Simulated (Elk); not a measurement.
## Band structure of VS

```yaml
crystal:
  lattice:
    - [3.16980, 0.00000, 0.00000]
    - [-1.58490, 2.74513, 0.00000]
    - [0.00000, 0.00000, 6.12713]
  atoms:
    - { symbol: V, position: [0.00000, 0.00000, 0.00000] }
    - { symbol: V, position: [0.00000, 0.00000, 0.50000] }
    - { symbol: S, position: [0.66667, 0.33333, 0.25000] }
    - { symbol: S, position: [0.33333, 0.66667, 0.75000] }
```

Atoms are numbered in the order listed.

Structure from Materials Project entry mp-33031 (possibly hypothetical), not relaxed further.

Computed with Elk 11.2.3 with local patches, DFT, PBE, all-electron APW+lo, Dirac cores, scalar-relativistic bands.

Sampling and basis: a Γ-centred 12×12×6 k mesh, Fermi–Dirac smearing of 0.0816 eV, R·Kmax = 8 on the mean sphere radius, lmax = 10, no spin polarisation; Elk's stock basis has no local orbital for empty d or f shells, so empty levels can lie too high; no run of a second program bears this one out, and levels, gaps and moments can depend on Elk's basis and start.

Points in fractions of the reciprocal vectors of this cell: Γ (0, 0, 0), M (0.5, 0, 0), K (0.333, 0.333, 0), A (0, 0, 0.5), L (0.5, 0, 0.5), H (0.333, 0.333, 0.5). The path joins them by straight lines in the order Γ–M–K–Γ–A–L–H–A–L; legs that retrace an earlier one aren't tabulated. Energies are in eV from the Fermi level.

(1) Metal or insulator at this level of theory?

(2) Tabulate bands 17 to 22, counted from the lowest band of the run, along the path.

## Answers

(1) No gap opens: metallic or semimetallic.

(2) 
| k (1/Å) | point | band 17 | band 18 | band 19 | band 20 | band 21 | band 22 |
| --- | --- | --- | --- | --- | --- | --- | --- |
| 0.00 | Γ | -1.57 | -1.07 | -1.07 | -0.86 | -0.86 | 0.50 |
| 0.23 |  | -2.20 | -0.94 | -0.75 | -0.44 | -0.19 | 0.47 |
| 0.46 |  | -2.44 | -0.62 | -0.59 | -0.05 | 0.41 | 0.52 |
| 0.69 |  | -2.50 | -0.91 | -0.23 | 0.46 | 0.51 | 0.84 |
| 0.92 |  | -2.70 | -1.30 | -0.14 | 0.89 | 0.93 | 1.07 |
| 1.14 | M | -2.81 | -1.51 | -0.15 | 0.95 | 1.11 | 1.31 |
| 1.31 |  | -2.06 | -1.43 | -0.17 | 0.85 | 1.13 | 1.23 |
| 1.47 |  | -1.25 | -1.23 | -0.27 | 0.59 | 1.01 | 1.27 |
| 1.64 |  | -0.96 | -0.51 | -0.49 | 0.32 | 0.66 | 1.20 |
| 1.81 | K | -0.71 | -0.71 | 0.12 | 0.12 | 0.24 | 1.16 |
| 2.03 |  | -0.89 | -0.54 | -0.53 | 0.05 | 0.92 | 1.23 |
| 2.25 |  | -1.25 | -0.89 | -0.35 | 0.16 | 0.79 | 1.21 |
| 2.47 |  | -1.84 | -0.75 | -0.26 | 0.32 | 0.33 | 0.82 |
| 2.69 |  | -2.25 | -0.61 | -0.59 | 0.22 | 0.24 | 0.36 |
| 2.91 |  | -2.26 | -0.95 | -0.77 | -0.33 | -0.33 | 0.47 |
| 3.13 | Γ | -1.57 | -1.07 | -1.07 | -0.86 | -0.86 | 0.50 |
| 3.30 |  | -2.19 | -0.80 | -0.80 | -0.44 | -0.44 | 0.51 |
| 3.47 |  | -1.39 | -0.63 | -0.63 | -0.17 | -0.17 | 0.15 |
| 3.64 | A | -0.61 | -0.61 | -0.38 | -0.38 | -0.38 | -0.38 |
| 3.83 |  | -0.65 | -0.65 | -0.39 | -0.39 | -0.30 | -0.30 |
| 4.02 |  | -1.07 | -1.07 | -0.33 | -0.33 | 0.11 | 0.11 |
| 4.21 |  | -1.54 | -1.54 | -0.11 | -0.11 | 0.45 | 0.45 |
| 4.40 |  | -1.84 | -1.84 | 0.27 | 0.27 | 0.71 | 0.71 |
| 4.59 |  | -1.94 | -1.94 | 0.73 | 0.73 | 0.98 | 0.98 |
| 4.78 | L | -1.96 | -1.96 | 1.02 | 1.02 | 1.12 | 1.12 |
| 4.95 |  | -1.79 | -1.79 | 0.90 | 0.90 | 1.14 | 1.14 |
| 5.11 |  | -1.47 | -1.47 | 0.79 | 0.79 | 0.97 | 0.97 |
| 5.28 |  | -1.20 | -1.20 | 0.69 | 0.69 | 0.94 | 0.94 |
| 5.44 | H | -1.10 | -1.10 | 0.67 | 0.67 | 1.03 | 1.03 |
| 5.66 |  | -1.21 | -1.21 | 0.43 | 0.43 | 1.07 | 1.07 |
| 5.89 |  | -1.34 | -1.34 | -0.08 | -0.08 | 1.14 | 1.14 |
| 6.11 |  | -1.26 | -1.26 | -0.52 | -0.52 | 0.91 | 0.91 |
| 6.33 |  | -0.94 | -0.94 | -0.67 | -0.67 | 0.40 | 0.40 |
| 6.55 |  | -0.64 | -0.64 | -0.49 | -0.49 | -0.19 | -0.19 |
| 6.77 | A | -0.61 | -0.61 | -0.38 | -0.38 | -0.38 | -0.38 |

The Elk run behind this (4 atoms in its input) took 2.9 min of wall time on one thread (processor not recorded).
